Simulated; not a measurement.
Theory: DFT PBEsol, scalar-relativistic, plane waves, PAW.

Structure of AgO:

```yaml
crystal:
  lattice:
    - [2.27512, -2.27541, 0.30712]
    - [2.27512, 2.27541, 0.30712]
    - [-0.73473, 0.00000, 5.42246]
  atoms:
    - { symbol: Ag, position: [0.00000, 0.50000, 0.00000] }
    - { symbol: Ag, position: [0.50000, 0.00000, 0.50000] }
    - { symbol: O, position: [0.99986, 0.00014, 0.25000] }
    - { symbol: O, position: [0.00014, 0.99986, 0.75000] }
```

Plane waves to 420 eV, a k mesh through Γ of 14×14×8 on the computed 4-atom cell and Gaussian smearing (0.10 eV); no spin polarisation.

Levels along Γ–C | C2–Y2–Γ–M2–D | D2–A–Γ | L2–Γ–V2, in eV from the Fermi level, sorted by energy at each point. Points in fractions of the primitive reciprocal vectors: Γ (0.000 0.000 0.000), C (-0.496 0.496 0.000), C2 (-0.504 -0.496 0.000), Y2 (-0.500 -0.500 0.000), M2 (-0.500 -0.500 0.500), D (-0.505 -0.495 0.500), D2 (-0.495 0.495 0.500), A (0.000 0.000 0.500), L2 (-0.500 0.000 0.500), V2 (-0.500 0.000 0.000).
```tsv
point	k (1/Å, with 2π)	band 22	band 23	band 24	band 25	band 26	band 27	band 28
Γ	0.000	-3.38	-2.47	-2.08	0.71	0.77	0.79	4.91
-	0.196	-3.04	-2.42	-2.06	0.61	0.75	1.02	5.24
-	0.391	-2.77	-2.35	-2.01	0.21	0.67	1.78	6.10
-	0.587	-2.52	-2.40	-2.01	-0.31	0.64	2.70	5.88
-	0.782	-2.61	-2.36	-2.04	-0.90	0.72	3.40	5.71
-	0.978	-2.64	-2.38	-1.82	-1.52	0.87	3.36	5.93
-	1.173	-3.11	-2.07	-1.81	-1.59	1.01	2.69	6.53
C	1.369	-3.39	-2.35	-1.50	-1.50	1.07	2.27	7.04
C2	1.369	-3.39	-2.35	-1.50	-1.50	1.07	2.27	7.04
-	1.370	-3.39	-2.35	-1.50	-1.49	1.07	2.27	7.04
-	1.372	-3.39	-2.35	-1.50	-1.49	1.07	2.27	7.04
-	1.374	-3.39	-2.35	-1.50	-1.49	1.07	2.27	7.04
-	1.375	-3.39	-2.35	-1.50	-1.49	1.07	2.27	7.04
-	1.377	-3.39	-2.35	-1.50	-1.49	1.07	2.27	7.04
-	1.379	-3.39	-2.35	-1.50	-1.49	1.07	2.27	7.04
Y2	1.381	-3.39	-2.35	-1.50	-1.49	1.07	2.27	7.04
-	1.576	-3.13	-2.10	-1.79	-1.58	1.02	2.65	6.56
-	1.772	-2.66	-2.35	-1.80	-1.55	0.88	3.31	5.95
-	1.967	-2.61	-2.36	-2.03	-0.92	0.71	3.39	5.72
-	2.163	-2.49	-2.39	-2.01	-0.31	0.62	2.71	5.88
-	2.358	-2.74	-2.35	-2.01	0.22	0.65	1.79	6.10
-	2.554	-3.03	-2.42	-2.06	0.63	0.72	1.02	5.24
Γ	2.749	-3.38	-2.47	-2.08	0.71	0.77	0.79	4.91
-	2.961	-2.97	-2.45	-2.07	0.60	0.67	1.13	5.11
-	3.173	-2.69	-2.40	-2.03	0.14	0.45	2.08	5.29
-	3.385	-2.54	-2.41	-2.02	-0.42	0.23	3.14	5.18
-	3.597	-2.49	-2.40	-2.24	-0.78	0.09	3.84	5.05
-	3.809	-2.54	-2.24	-2.10	-0.92	-0.04	3.92	4.94
-	4.021	-2.42	-1.95	-1.91	-0.93	-0.30	3.87	4.66
M2	4.233	-2.29	-1.85	-1.85	-0.69	-0.69	4.17	4.17
-	4.235	-2.29	-1.85	-1.85	-0.69	-0.69	4.17	4.17
-	4.236	-2.29	-1.85	-1.85	-0.69	-0.69	4.17	4.17
-	4.238	-2.29	-1.85	-1.85	-0.69	-0.69	4.17	4.17
-	4.240	-2.29	-1.85	-1.85	-0.69	-0.69	4.17	4.17
-	4.242	-2.29	-1.85	-1.85	-0.69	-0.69	4.17	4.17
-	4.244	-2.29	-1.85	-1.85	-0.69	-0.69	4.17	4.17
D	4.245	-2.29	-1.85	-1.85	-0.69	-0.69	4.17	4.17
D2	4.245	-2.29	-1.85	-1.85	-0.69	-0.69	4.17	4.17
-	4.441	-2.40	-1.96	-1.96	-0.61	-0.61	4.26	4.26
-	4.636	-2.46	-2.22	-2.22	-0.53	-0.53	4.41	4.41
-	4.832	-2.51	-2.31	-2.31	-0.50	-0.50	4.41	4.41
-	5.027	-2.68	-2.10	-2.10	-0.44	-0.44	4.13	4.13
-	5.223	-2.71	-2.00	-2.00	-0.24	-0.24	3.63	3.63
-	5.418	-2.72	-2.00	-2.00	0.05	0.05	3.12	3.12
A	5.614	-2.73	-2.01	-2.01	0.21	0.21	2.89	2.89
-	5.696	-2.63	-2.07	-2.06	0.24	0.25	2.51	3.26
-	5.777	-2.51	-2.21	-2.20	0.33	0.35	2.11	3.61
-	5.860	-2.42	-2.41	-2.38	0.45	0.47	1.72	3.95
-	5.942	-2.66	-2.65	-2.26	0.57	0.59	1.35	4.28
-	6.024	-2.91	-2.62	-2.17	0.68	0.70	1.03	4.58
-	6.106	-3.17	-2.51	-2.10	0.74	0.77	0.80	4.82
Γ	6.188	-3.38	-2.47	-2.08	0.71	0.77	0.79	4.91
L2	6.188	-2.98	-2.69	-2.58	-0.24	0.81	3.81	5.43
-	6.349	-2.80	-2.67	-2.44	-0.41	0.77	3.87	5.13
-	6.510	-2.73	-2.53	-2.10	-0.70	0.68	3.81	4.73
-	6.671	-2.63	-2.38	-2.01	-0.62	0.60	3.21	4.74
-	6.833	-2.48	-2.41	-2.11	-0.18	0.59	2.41	4.90
-	6.994	-2.65	-2.47	-2.12	0.29	0.66	1.61	5.00
-	7.155	-3.01	-2.48	-2.09	0.64	0.74	0.97	4.97
Γ	7.316	-3.38	-2.47	-2.08	0.71	0.77	0.79	4.91
-	7.455	-3.08	-2.44	-2.07	0.69	0.77	0.87	5.08
-	7.594	-2.77	-2.38	-2.06	0.48	0.73	1.29	5.53
-	7.733	-2.49	-2.32	-2.07	0.26	0.68	1.86	6.05
-	7.872	-2.31	-2.25	-2.08	0.11	0.62	2.48	5.52
-	8.011	-2.33	-2.07	-2.06	0.05	0.57	3.13	5.02
-	8.149	-2.37	-2.02	-1.95	0.05	0.53	3.69	4.77
V2	8.288	-2.38	-2.00	-1.91	0.05	0.52	3.89	5.04
```

Spin polarisation was left out, and a magnetic state may lie lower.

Cost: 1 run of about 3.5 core-minutes, on Arm Neoverse V1 (shared hosts).